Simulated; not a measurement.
**CsScCl$_{3}$, a database entry at a rescaled volume**

```yaml
crystal:
  lattice:
    - [7.36518, 0.00000, 0.00000]
    - [-3.68259, 6.37844, 0.00000]
    - [0.00000, 0.00000, 6.05749]
  atoms:
    - { symbol: Cl, position: [0.16110, 0.83890, 0.25000] }
    - { symbol: Cl, position: [0.32220, 0.16110, 0.75000] }
    - { symbol: Cl, position: [0.16110, 0.32220, 0.25000] }
    - { symbol: Cl, position: [0.83890, 0.16110, 0.75000] }
    - { symbol: Cl, position: [0.67780, 0.83890, 0.25000] }
    - { symbol: Cl, position: [0.83890, 0.67780, 0.75000] }
    - { symbol: Sc, position: [0.00000, 0.00000, 0.00000] }
    - { symbol: Sc, position: [0.00000, 0.00000, 0.50000] }
    - { symbol: Cs, position: [0.33330, 0.66670, 0.75000] }
    - { symbol: Cs, position: [0.66660, 0.33330, 0.25000] }
```

The numbers come from plane-wave PAW DFT: PBE, no spin polarisation, 420 eV, 6×6×6 Γ-centred k points, fermi-dirac occupations (width 0.1 eV). Nothing was relaxed.

Stress: The pressure is 1.8 GPa (compression positive), so with the atoms held at these fractions the cell would first expand. The principal stresses 1.0, 2.2, 2.2 GPa differ, so its shape would change too.
At the Fermi level: It is a metal, with about 3.1 states/eV a cell as the mean within 0.25 eV of the Fermi level, mostly Sc d (81 %).
Charges: Bader charges in e: Cs +0.87, Sc +1.51, Cl -0.79. In the mean Sc gives up most and Cl takes most.
Contacts: Cl–Sc at 2.55 Å: least valence density 0.28 e/Å³ and ELF 0.10 there. Cs–Cl at 3.68 Å: least valence density 0.05 e/Å³ and ELF 0.03 there. These are pseudo-fields; inside the PAW spheres they differ from the all-electron ones.
Forces: The largest is on Cl2 (and as large on other atoms): 0.32 eV/Å, components (0.28, 0.16, 0.00). It makes 144° with the line to a nearest neighbour, Sc7 at 2.55 Å, pointing away from it.
Formation energy: -2.02 eV an atom against the elements' usual phases (free molecules for gases, crystals otherwise, with no correction for O₂ or N₂), so it is bound against them; other compounds may still compete. Relaxing would lower it.

Origin: a database entry at a rescaled volume. Caveats: many states at the Fermi level without spin polarisation, so a magnetic state may lie lower.

Run time: the run behind this (10 atoms in its input) took 85 s of wall time on one thread (processor not recorded). The program was a development build.
